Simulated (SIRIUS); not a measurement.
CuCl under changes of volume

One of the cells (19.926 Å³/atom); the others are scaled copies at fixed shape and fractional positions:

```xyz
2
Lattice="1.9299 1.1142 3.0889 -1.9299 1.1142 3.0889 0.0000 -2.2284 3.0889" Properties=species:S:1:pos:R:3 pbc="T T T"
Cu    0.0000    0.0000    9.1489
Cl    0.0000    0.0000    2.2769
```

The cell is a database's computed one.

| Item | Value |
| --- | --- |
| Program | SIRIUS 7.12.0 |
| Functional | PBEsol |
| Potentials or basis | all-electron FP-LAPW |
| Cutoff | 228 eV |
| Basis | apw+lo standard |
| k mesh | 9 × 9 × 9 |
| Occupations | fermi-dirac, width 0.05 eV |
| Spin | no spin polarisation |

| volume (Å³/atom) | energy over the lowest point (meV/atom) | gap on the mesh (eV) |
| --- | --- | --- |
| 18.363 | 0.00 | 0.55 |
| 18.754 | 0.43 | 0.51 |
| 19.144 | 3.90 | 0.47 |
| 19.926 | 18.32 | 0.40 |
| 20.316 | 28.68 | 0.37 |
| 20.707 | ? | ? |

Problem. What does the run at 20.707 Å³/atom give?

Solution. Energy over the lowest point 40.71 meV/atom; gap on the mesh 0.34 eV.

Worked out: A Birch-Murnaghan fit of order 3 (a polynomial in V^(-2/3)) to the other rows has its minimum at 18.50 Å³/atom with B0 = V·E''(V) = 63 GPa and B' = 5.3 at fixed shape and positions, which overstates the stiffness. It gives 40.80 meV/atom at 20.707 Å³/atom, against the run's 40.71. A straight line through the other rows of the gap, of slope -1.79 eV per unit of ln V (its deformation potential), extrapolates to 0.33 eV, against the run's 0.34.

Energies are extrapolated to zero smearing.

Timing: 6 timed runs behind this (PBEsol equation of state; inputs of 2 atoms) took 92 s to 1.8 min of wall time each (median 98 s), on one thread of Arm Neoverse V2. The hosts were shared with other jobs.
